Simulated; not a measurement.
# Two runs on AgSbTe2

The structure is an experimental refinement, used without relaxation.

First run: DFT, PBE, PAW with the program's default frozen-core files, scalar-relativistic.

Command: `dft run input.yaml --threads 1 --pin off --max-ram 3072MiB --backend cpu --events-out ev --progress --plain --runs-dir out` The run took 57 s on 1 thread of Arm Neoverse V1, on a shared host.

```yaml
crystal:
  lattice:
    - [4.2898, 0.0, 0.0]
    - [0.0, 4.2898, 0.0]
    - [0.0, 0.0, 6.0667]
  atoms:
    - { symbol: Ag, position: [0.5, 0.5, 0.0] }
    - { symbol: Sb, position: [0.0, 0.0, 0.5] }
    - { symbol: Te, position: [0.0, 0.0, 0.0] }
    - { symbol: Te, position: [0.5, 0.5, 0.5] }
kpoints:
  mp_grid: { grid: [10, 10, 7] }
  band_path:
    path:
      - [0.0, 0.0, 0.0]
      - [0.0, 0.5, 0.0]
      - [0.5, 0.5, 0.0]
      - [0.0, 0.0, 0.0]
      - [0.0, 0.0, 0.5]
      - [0.0, 0.5, 0.5]
      - [0.5, 0.5, 0.5]
      - [0.0, 0.0, 0.5]
      - [0.0, 0.5, 0.0]
    npoints: 14
scf:
  occupations: { method: fermi_dirac, width: 0.05 }
hamiltonian:
  xc: pbe
  pseudopotentials: { kind: paw }
output:
  forces: true
  stress: true
  eigenvalues: true
  efg: { contact_densities: true }
  populations: true
  bader: true
  dos: { projected: true, de: 0.2, e_range: [-14, 8] }
  write_density: true
  write_potential: true
  elf: true
  volumetric_format: npy
```

Result: converged; pressure 1.39 GPa; no gap on the k mesh; 6 SCF iterations.

Spin–orbit coupling is left out, though it moves levels of the heavy atoms by tenths of an eV or more.

A second input differs as follows:

```diff
@@ -25,4 +25,6 @@
 scf:
   occupations: { method: fermi_dirac, width: 0.05 }
+  mixing: { algorithm: anderson, beta: 0.001, ndim: 1 }
+  max_iter: 60
 hamiltonian:
   xc: pbe
@@ -34,9 +36,3 @@
   efg: { contact_densities: true }
   populations: true
-  bader: true
-  dos: { projected: true, de: 0.2, e_range: [-14, 8] }
-  write_density: true
-  write_potential: true
-  elf: true
-  volumetric_format: npy
```

Q: Does the change harm the result?

A: Not here: the run converged; energy at zero smearing 0.0 meV/atom from the first run; pressure 1.39 GPa; no gap on the k mesh; 40 SCF iterations, so the odd setting did no harm in this case.
